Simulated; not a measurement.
## Sc₂CCl₂, space group P-3m1: a comparison of norm-conserving and PAW potentials

Computed with the program's Python interface.

The script reads `sc2ccl2.xyz`:
```text
5
Lattice="3.44392929 0.0 0.0 -1.72196465 2.98253026 0.0 0.0 0.0 10.07121589" Properties=species:S:1:pos:R:3 pbc="T T T"
Sc    1.72196466    0.99417674    6.26572670
Sc   -0.00000002    1.98835351    3.80548919
C     0.00000000    0.00000000    5.03560794
Cl    1.72196466    0.99417674    2.14008866
Cl   -0.00000002    1.98835351    7.93112723
```

`sc2ccl2.py`
```python
"""Norm-conserving against PAW potentials for Sc2CCl2."""

import dft as az
import numpy as np


def count_gap(report):
    # lowest empty less highest filled band, counting bands; zero where they overlap
    return max(report.get("gap_by_band_count_ev") or 0.0, 0.0)

structure = az.Crystal.from_extxyz("sc2ccl2.xyz")

calc = (
    structure.calculation()
    .functional("pbe", dispersion="d4")
    .kpoints(density=2.8)
    .occupations("fixed")  # whole-number filling, right only where there is a gap
    .stress()
    .forces()  # eV per angstrom
    .band_table()  # levels at the mesh points
)
variants = {
    "PAW": calc.pseudopotentials("paw"),
    "norm-conserving": calc.pseudopotentials("nc"),
}
# totals differ by the cores that each treatment holds, so compare what does not depend on them
rows = []
for label, variant in variants.items():
    data = variant.run(threads=1, pin="off").report
    levels = np.array(data["eigenvalues_ev"][0]) - data["fermi_energy_ev"]
    print(label, "levels at the first k-point near E_F:", np.round(levels[np.abs(levels) < 5], 3))
    rows.append((label, data["n_electrons"], np.trace(data["stress_gpa"]) / 3, float(np.abs(data["forces_ev_ang"]).max()), count_gap(data)))
lines = [",".join(["treatment", "electrons in bands", "P GPa", "max force component eV/A", "gap by band count eV"])] + [",".join(f"{v:.4f}" if isinstance(v, float) else str(v) for v in row) for row in rows]
print("\n".join(lines))
with open("nc_paw.csv", "w") as handle:
    handle.write("\n".join(lines) + "\n")
```

```console
$ python sc2ccl2.py
DeckWarning: basis.ecutwfc = 420 eV, auto-derived from the records' recommended cutoffs: set by Sc (normal level)
PAW levels at the first k-point near E_F: [-4.46  -3.774 -2.464 -2.464 -2.294 -2.294 -0.805 -0.     0.     2.464
  2.464  2.735  3.83 ]
DeckWarning: basis.ecutwfc = 1115.666836 eV, auto-derived from the records' recommended cutoffs: set by C (normal level)
RunWarning: iter 1: σ=0 fill of 20 bands saw a band overlap (occupied 4.6729 eV > unoccupied 4.5614 eV) — on an unconverged iterate often a transient of an unconverged empty band; one that stands at [...]
norm-conserving levels at the first k-point near E_F: [-4.463 -3.777 -2.466 -2.466 -2.297 -2.297 -0.808 -0.     0.     2.466
  2.466  2.737  3.834]
treatment,electrons in bands,P GPa,max force component eV/A,gap by band count eV
PAW,40.0000,-1.6494,0.1186,0.8789
norm-conserving,40.0000,-1.6315,0.1097,0.8786
```
(Warnings from the package without file and line, shortened.)

PAW gives -1.649 GPa and norm-conserving -1.631 GPa, 0.018 GPa apart. They took 2.4 and 10.5 s of processor time.

Notes:
- Spin is left out of this run.
- Semilocal gaps usually lie well under measured ones.
- The computed bands are complete only to about 3.7 eV above the Fermi level.
- With fixed filling the reported Fermi level is the top filled level among the k-points of the SCF.
- This cell is a computed structure, which may not be the phase found in nature.
- Gaps and levels are Kohn-Sham values on a finite set of k-points.
- Stress is positive in compression.
- It ran for 13 s on 1 thread of Arm Neoverse V1, with other jobs on the host, peak memory 0.6 GiB.

(A comment or docstring line of the script was reworded after the run, the code is as it ran; lines on the test bed's own set-up are left out of the output.)
